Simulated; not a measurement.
CdTe, space group P6_3mc, a band structure

Computed with an electronic-structure code, Python API.

`cdte.xyz`
```text
4
Lattice="4.63326715 0.0 0.0 -2.31663358 4.01252706 0.0 0.0 0.0 7.60243218" Properties=species:S:1:pos:R:3 pbc="T T T"
Cd   -0.00000002    2.67501805    0.00277154
Cd    2.31663360    1.33750901    3.80398763
Te   -0.00000002    2.67501805    2.84814052
Te    2.31663360    1.33750901    6.64935661
```

Interactive session:
```pycon
>>> import warnings
>>> import dft
>>> import matplotlib.pyplot as plt
>>> import numpy as np
>>> warnings.simplefilter("ignore", dft.DeckWarning)
>>> xtal = dft.Crystal.from_extxyz("cdte.xyz")
>>> # vertices of the path, as fractions of the reciprocal vectors
>>> path = [
...     ("G", (0.0, 0.0, 0.0)),
...     ("M", (0.5, 0.0, 0.0)),
...     ("K", (0.33333, 0.33333, 0.0)),
...     ("G", (0.0, 0.0, 0.0)),
...     ("A", (0.0, 0.0, 0.5)),
...     ("L", (0.5, 0.0, 0.5)),
...     ("H", (0.33333, 0.33333, 0.5)),
...     ("A", (0.0, 0.0, 0.5)),
... ]
>>> calc = (
...     xtal.calculation()
...     .kpoints(6, 6, 4)
...     .occupations("fixed")
...     .functional("PBEsol")
...     .band_structure([point for _, point in path], intervals=8)
...     .scf(extra_bands=6)
...     .band_table()
... )
>>> res = calc.run(threads=1, backend="cpu")
>>> data = res.report
>>> data["free_energy_ev"]
-30172.649243516484
>>> data["converged"], data["free_energy_ev"]
(True, -30172.649243516484)
>>> energy = data["free_energy_ev"]
>>> print("F of the CdTe cell: {:.6f} eV = {:.6f} Ry = {:.6f} Ha".format(energy, energy / 13.605693, energy / 27.211386))
F of the CdTe cell: -30172.649244 eV = -2217.648836 Ry = -1108.824418 Ha
>>> print("Fermi level {:.4f} eV, {} k-points, {} symmetry operations".format(data["fermi_energy_ev"], data["n_kpoints"], data["n_symmetry_ops"]))
Fermi level 6.8212 eV, 21 k-points, 12 symmetry operations
>>> table = np.array(data["eigenvalues_ev"]) - data["fermi_energy_ev"]
>>> filling = np.array(data["occupations"])
>>> weights = np.tile(data["kweights"], len(table) // len(data["kweights"]))
>>> print("band   lowest  highest (eV from E_F)  electrons")
band   lowest  highest (eV from E_F)  electrons
>>> for band in range(table.shape[1]):
...     if table[:, band].max() > -10:
...         print(f"{band + 1:4d} {table[:, band].min():8.3f} {table[:, band].max():8.3f} {weights @ filling[:, band]:18.4f}")
...
  21   -8.144   -8.049             2.0000
  22   -8.138   -8.031             2.0000
  23   -8.138   -8.008             2.0000
  24   -8.118   -7.997             2.0000
  25   -8.102   -7.924             2.0000
  26   -7.969   -7.918             2.0000
  27   -7.928   -7.894             2.0000
  28   -7.920   -7.879             2.0000
  29   -7.907   -7.455             2.0000
  30   -7.907   -7.406             2.0000
  31   -4.282   -2.697             2.0000
  32   -4.201   -0.749             2.0000
  33   -2.878   -0.400             2.0000
  34   -2.355   -0.072             2.0000
  35   -1.858   -0.000             2.0000
  36   -1.676    0.000             2.0000
  37    0.585    3.400             0.0000
  38    1.539    4.002             0.0000
  39    3.775    4.962             0.0000
  40    3.775    6.278             0.0000
  41    4.631    6.624             0.0000
  42    4.960    6.624             0.0000
>>> print("electrons counted from the table:", round(float(weights @ filling.sum(axis=1)), 5))
electrons counted from the table: 72.0
>>> bands = res.band_structure()
>>> fermi = bands.fermi_energy_ev
>>> print(f"zero of the bands: {fermi:.3f} eV, the Fermi level found on the SCF mesh")
zero of the bands: 6.821 eV, the Fermi level found on the SCF mesh
>>> reciprocal = 2 * np.pi * np.linalg.inv(res.lattice.cell_ang).T
>>> steps = np.linalg.norm(np.diff(bands.kpoints_frac @ reciprocal, axis=0), axis=1)
>>> distance = np.concatenate([[0], np.cumsum(steps)])
>>> fig, ax = plt.subplots(figsize=(5, 4))
>>> for channel, colour in zip(bands.channels, ("C0", "C3")):
...     ax.plot(distance, channel.eigenvalues_ev - fermi, colour, lw=1)
...
[<matplotlib.lines.Line2D object at 0x...>, <matplotlib.lines.Line2D object at 0x...>, <matplotlib.lines.Line2D object at 0x...>, <matplotlib.lines.Line2D object at 0x...>, <matplotlib.lines.Line2D object at 0x...>, <matplotlib.lines.Line2D object at 0x...>, <matplotlib.lines.Line2D object at 0x...>, <matplotlib.lines.Line2D object at 0x...>, <matplotlib.lines.Line2D object at 0x...>, <matplotlib.lines.Line2D object at 0x...>, <matplotlib.lines.Line2D object at 0x...>, <matplotlib.lines.Line2D object at 0x...>, <matplotlib.lines.Line2D object at 0x...>, <matplotlib.lines.Line2D object at 0x...>, <matplotlib.lines.Line2D object at 0x...>, <matplotlib.lines.Line2D object at 0x...>, <matplotlib.lines.Line2D object at 0x...>, <matplotlib.lines.Line2D object at 0x...>, <matplotlib.lines.Line2D object at 0x...>, <matplotlib.lines.Line2D object at 0x...>, <matplotlib.lines.Line2D object at 0x...>, <matplotlib.lines.Line2D object at 0x...>, <matplotlib.lines.Line2D object at 0x...>, <matplotlib.lines.Line2D object at 0x...>, <matplotlib.lines.Line2D object at 0x...>, <matplotlib.lines.Line2D object at 0x...>, <matplotlib.lines.Line2D object at 0x...>, <matplotlib.lines.Line2D object at 0x...>, <matplotlib.lines.Line2D object at 0x...>, <matplotlib.lines.Line2D object at 0x...>, <matplotlib.lines.Line2D object at 0x...>, <matplotlib.lines.Line2D object at 0x...>, <matplotlib.lines.Line2D object at 0x...>, <matplotlib.lines.Line2D object at 0x...>, <matplotlib.lines.Line2D object at 0x...>, <matplotlib.lines.Line2D object at 0x...>, <matplotlib.lines.Line2D object at 0x...>, <matplotlib.lines.Line2D object at 0x...>, <matplotlib.lines.Line2D object at 0x...>, <matplotlib.lines.Line2D object at 0x...>, <matplotlib.lines.Line2D object at 0x...>, <matplotlib.lines.Line2D object at 0x...>]
>>> ax.set_xticks(distance[::8], [label for label, _ in path])
[<matplotlib.axis.XTick object at 0x...>, <matplotlib.axis.XTick object at 0x...>, <matplotlib.axis.XTick object at 0x...>, <matplotlib.axis.XTick object at 0x...>, <matplotlib.axis.XTick object at 0x...>, <matplotlib.axis.XTick object at 0x...>, <matplotlib.axis.XTick object at 0x...>, <matplotlib.axis.XTick object at 0x...>]
>>> ax.set(ylim=(-8, 8), ylabel="E - E_F (eV)", xlim=(0, distance[-1]))
[(-8.0, 8.0), Text(0, 0.5, 'E - E_F (eV)'), (0.0, 4.691305467938014)]
>>> ax.grid(axis="x")
>>> fig.savefig("bands.png", dpi=100)
>>> first = bands.channels[0].eigenvalues_ev - fermi
>>> near = np.argsort(np.abs(first.mean(axis=0)))[:4]
>>> for band in sorted(near):
...     print(f"band {band + 1}: {first[:, band].min():.3f} to {first[:, band].max():.3f} eV")
...
band 33: -2.878 to -0.400 eV
band 34: -2.363 to -0.072 eV
band 35: -1.858 to 0.000 eV
band 36: -1.676 to 0.000 eV
```

Reading the output:
- Absolute energies stand on the zero of these potentials, so only differences at equal settings mean something. A total without «per atom» is that of the whole cell that was run.
- The computed bands are complete only to about 5.0 eV above the Fermi level.
- Under fixed occupations the level called the Fermi level is the highest filled one on the SCF mesh; off the mesh a filled band can lie a little above it.
- Only differences from the Fermi energy are physical; the zero of the scale is a convention.
- This cell is a computed structure, which may not be the phase found in nature.
- Levels are Kohn-Sham eigenvalues on this mesh, without spin-orbit coupling.
- Wall time of the script: 28 s on 1 thread of Arm Neoverse V2, with other jobs on the host, peak memory 0.53 GiB.
